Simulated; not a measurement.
EuP: strain and displacement

```xyz
2
Lattice="0.0000 2.9581 2.9581 2.9581 0.0000 2.9581 2.9581 2.9581 0.0000" Properties=species:S:1:pos:R:3 pbc="T T T"
Eu    0.0000    0.0000    0.0000
P     2.9581    2.9581    2.9581
```

Atoms are numbered in the order listed.

Structure from Materials Project entry mp-20300 (possibly hypothetical), not relaxed further.

Where the f shell is localised, expect the real compound to differ from this run without U.

Other magnetic orders may lie lower; this is the state that the run reached.

Spin–orbit coupling is left out, though it moves levels of the heavy atoms by tenths of an eV or more.

These are results of DFT, PBEsol, PAW with the program's default frozen-core files, scalar-relativistic, not measurements.

The runs use a Γ-centred 10×10×10 k mesh, Fermi–Dirac smearing of 0.05 eV, cutoff 420 eV, spin-polarised from start moments Eu1 7 μB; the PAW files were made with PBE, and the program remakes their frozen cores for this functional.

The unchanged cell is at -4.40 GPa.

In a metal, stresses and small energies carry noise from the k mesh.

x, y and z are the Cartesian axes of the cell as listed; fractional coordinates follow a strain, and an engineering shear is twice the off-diagonal strain component.

With z strained by +2 % at fixed volume: energy change +4.5 meV/atom; stress change (xx, yy, zz, yz, xz, xy) 1.05, 1.05, -1.76, 0.00, 0.00, 0.00 GPa, compression positive; moment 6.23 → 6.23 μB.

With xy engineering shear strain of -3 %: energy change +1.4 meV/atom; stress change (xx, yy, zz, yz, xz, xy) 0.01, 0.01, 0.00, 0.00, 0.00, 0.65 GPa, compression positive; moment 6.23 → 6.23 μB.

(1) With this change (atom 2 (P) moved by (0.0693, 0.0693, 0.0693) Å), what becomes of the energy and stress and forces and moment?

(2) What force constant does this one finite step give for P2 along its displacement (all its periodic images move with it)?

Answers

(1) Energy change +12.7 meV/atom; stress change (xx, yy, zz, yz, xz, xy) 0.21, 0.21, 0.21, -0.08, -0.08, -0.08 GPa, compression positive; change of the force on P2 (-0.243, -0.243, -0.243) eV/Å; moment 6.23 → 6.21 μB.

(2) k = −ΔF·u/|u|² = 3.50 eV/Å², so the force pulls the atom back.

Time and hardware: 4 timed runs behind this (inputs of 2 atoms) took 18 to 36 s of wall time each, on one thread of Arm Neoverse V1 (where recorded). Launch command of the longest: `dft run input.yaml --threads 1 --pin off --max-ram 3072MiB --backend cpu --events-out ev --progress --plain --runs-dir out`. Some hosts were shared with other jobs. The program was a development build.
